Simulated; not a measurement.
SiO2 under pressure: fit and missing row

SiO2, R32, a = 7.924 Å, c = 7.819 Å. This isn't the usual stable structure of the compound. The program: LDA, PAW, 420 eV, Γ-centred 6×6×6 mesh on 9 atoms, Gaussian smearing 0.02 eV; no spin polarisation. Cell and atoms are relaxed at each pressure, and no other structure is tried, so the rows at high pressure may lie past a change of phase.

| V (Å³/atom) | P (GPa) |
| --- | --- |
| 11.500 | ? |
| 13.217 | 9.98 |
| 14.377 | 4.97 |
| 15.177 | 1.98 |
| 15.749 | -0.01 |
| 16.343 | -1.98 |

**Question.** Take V0 = 15.749 Å³/atom, count pressures from its P0 = -0.01 GPa, fit the third-order Birch–Murnaghan form to the other rows, and predict the missing pressure.

**Answer.** With the Eulerian strain f = ½[(V0/V)^(2/3) − 1] and y = (P − P0)/[3f(1 + 2f)^(5/2)], the form is the line y = B0 + 1.5 B0 (B0′ − 4) f. Rows (f, y): 0.06197, 40.1; 0.03132, 45.5; 0.01249, 49.9; -0.01219, 57.3. Means f = 0.02340, y = 48.200; Σ(Δf)² = 0.002936, ΣΔfΔy = -0.6762; the slope is their ratio. y = 53.59 − 230.3 f GPa, so B0 = 53.6 GPa and B0′ = 4 + 2 × (-230.3)/(3 × 53.59) = 1.14. At V = 11.500, f = 0.11660, y = 26.74 and P = 15.78 GPa. The run gave 19.98 GPa, so the fit is 4.20 GPa too low, 19 % of the span of the series, against an rms of 0.11 GPa on the fitted rows. The row lies outside the fitted range. The points of y bend away from a line: a fourth-order term fitted to them gives P = 21.70 GPa at this row's volume (the line 15.78, the run 19.98). With a term in f² added B0′ becomes 0.29, so this figure hangs on the form. A B0′ outside 2 to 8 is unusual except in layered or molecular crystals, and here it hangs on few rows.

Timing: 12 of the runs behind this (inputs of 9 atoms) took 13 to 56 s of wall time each (median 33 s), on 2 threads of Intel Xeon Platinum 8488C (Sapphire Rapids) or virtual AMD Turin (Zen 5). For example: LDA cell relaxation, 56 s. Launch command: `dft run input.yaml --threads 2 --pin off --max-ram 5120MiB --backend cpu --events-out ev --progress --plain --runs-dir out`. The hosts were shared with other jobs. The program was a development build.
